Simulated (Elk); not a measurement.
## NdAs: computed DOS

```
Nd As
1.0
     0.00000    2.97900    2.97900
     2.97900    0.00000    2.97900
     2.97900    2.97900    0.00000
Nd As
1 1
Direct
  0.00000 0.00000 0.00000
  0.50000 0.50000 0.50000
```

The cell comes from COD entry 9008685, which wasn't checked; take it as a given geometry.

Semilocal functionals without a Hubbard term describe localised f shells poorly; where the shell is localised, the real material differs.

Runs of this kind can end on a higher state of the open shell or of the magnetic order, so this needn't be the ground state of the method.

Spin–orbit coupling is left out, though it moves levels of the heavy atoms by tenths of an eV or more.

All numbers below come from DFT, PBE, all-electron APW+lo, Dirac cores, scalar-relativistic bands in Elk 11.2.3 with local patches.

Sampling and basis: a Γ-centred 10×10×10 k mesh, Fermi–Dirac smearing of 0.0816 eV, R·Kmax = 8 on the mean sphere radius, lmax = 10, spin-polarised from start moments Nd1 up, ending with a cell moment of 3.02 μB; no run of a second program bears this one out, and levels, gaps and moments can depend on Elk's basis and start.

Which of the resolved shells contributes most within 0.3 eV of the Fermi level?

Nd f, with 90 % of all states there; Nd d follows with 2 %.

Where is the centre of the filled Nd f states between -15 eV and the top of the filled states?

-0.50 eV from the Fermi level.

Tabulate the density of states.

States per eV and cell, averaged over 0.4 eV, from -9.8 to 5.9 eV, with energies (bin centres) from the Fermi level; empty bins are left out. The partial columns, the largest 4 alone, are parts inside the muffin-tin spheres by angular momentum, or the part between the spheres (interstitial), summed over atoms of an element and both spins.
```tsv
E (eV)	spin-up	spin-down	Nd f	interstitial	Nd d	As p
-9.7	0.43	0.53	0.00	0.24	0.02	0.00
-9.3	1.32	1.33	0.01	0.61	0.06	0.00
-8.9	0.75	0.63	0.01	0.30	0.02	0.00
-8.5	0.03	0.03	0.00	0.01	0.00	0.00
-3.5	0.05	0.02	0.00	0.04	0.00	0.02
-3.1	0.30	0.21	0.00	0.27	0.04	0.15
-2.7	0.70	0.60	0.02	0.67	0.10	0.41
-2.3	0.79	0.81	0.03	0.78	0.12	0.53
-2.0	0.61	0.59	0.04	0.56	0.10	0.42
-1.6	2.03	1.43	0.16	1.42	0.46	1.27
-1.2	2.36	2.21	0.43	1.79	0.55	1.63
-0.8	1.65	1.26	1.11	0.78	0.20	0.74
-0.4	5.06	0.57	4.72	0.44	0.12	0.32
0.0	3.80	0.09	3.45	0.23	0.08	0.09
0.4	5.57	0.04	5.10	0.30	0.12	0.05
0.7	2.77	0.18	2.51	0.23	0.11	0.09
1.1	0.36	0.83	0.68	0.28	0.14	0.07
1.5	0.30	3.81	3.40	0.42	0.19	0.07
1.9	0.42	6.29	5.79	0.50	0.29	0.07
2.3	0.50	4.25	3.80	0.50	0.33	0.06
2.7	0.63	3.19	2.96	0.39	0.33	0.09
3.1	0.78	1.00	0.62	0.47	0.50	0.11
3.4	0.75	0.92	0.31	0.54	0.63	0.11
3.8	1.12	0.88	0.19	0.67	0.92	0.12
4.2	1.43	0.97	0.12	0.78	1.23	0.13
4.6	1.44	1.40	0.10	0.89	1.49	0.17
5.0	1.41	1.45	0.07	0.87	1.54	0.18
5.4	1.17	1.39	0.06	0.77	1.32	0.18
5.8	1.06	1.38	0.05	0.79	1.15	0.18
```

Run time: the Elk run behind this (2 atoms in its input) took 3.8 min of wall time on one thread of Arm Neoverse V1. Command: `OMP_NUM_THREADS=1 elk`. The host was shared, so the time is rough.
